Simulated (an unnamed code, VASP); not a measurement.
MgB2: VASP and the unnamed code over several settings

```xyz
3
Lattice="3.0643 0.0000 0.0000 -1.5321 2.6538 0.0000 0.0000 0.0000 3.4994" Properties=species:S:1:pos:R:3 pbc="T T T"
Mg    0.0000    0.0000    0.0000
B     1.5321    0.8846    1.7497
B     0.0000    1.7692    1.7497
```

Single points on this cell with VASP 6.6.1 and the unnamed code. Each row is one pair of runs. Alike in all rows: spin: off; k mesh: 10 × 10 × 8; smearing: fermi-dirac, width 0.05 eV.

```csv
level,"VASP's potentials, cutoff","unnamed code's potentials, cutoff","gap on the k mesh at the Fermi level (eV), VASP","gap on the k mesh at the Fermi level (eV), the unnamed code","pressure (GPa), VASP","pressure (GPa), the unnamed code","largest component of the traceless stress (GPa), VASP","largest component of the traceless stress (GPa), the unnamed code"
PBE,"VASP PAW PBE potentials, release 64 (Mg, B), 520 eV","unnamed-code PAW, 420 eV",none,none,2.0,2.2,0.91,0.79
r2SCAN,"VASP PAW PBE potentials, release 64 (Mg, B), 520 eV","unnamed-code PAW, 500 eV",none,none,0.6,1.0,0.95,0.69
LDA,"VASP PAW LDA potentials, release 64 (Mg, B), 520 eV","unnamed-code PAW, 420 eV",none,none,-5.2,-4.6,0.41,0.33
```

Pressure (GPa): the two programs differ by at most 0.6; largest component of the traceless stress (GPa): the two programs differ by at most 0.265.

A gap of «none» marks a metal or a gap that the smearing closes.

Caveats: the PAW data sets were made with another functional, which shifts forces and pressure a little (VASP); the PAW data sets come from PBE, with cores solved anew for the run's functional, which leaves a small shift of forces and pressure (unnamed code).

Wall times: LDA single point in the unnamed code, 0.81 s on 2 threads; PBE single point in the unnamed code, 0.87 s on 2 threads; r2SCAN single point in the unnamed code, 1.9 s on 2 threads. They ran on various Arm Neoverse and Intel Xeon processors. The hosts were shared, and the unnamed code was a development build.
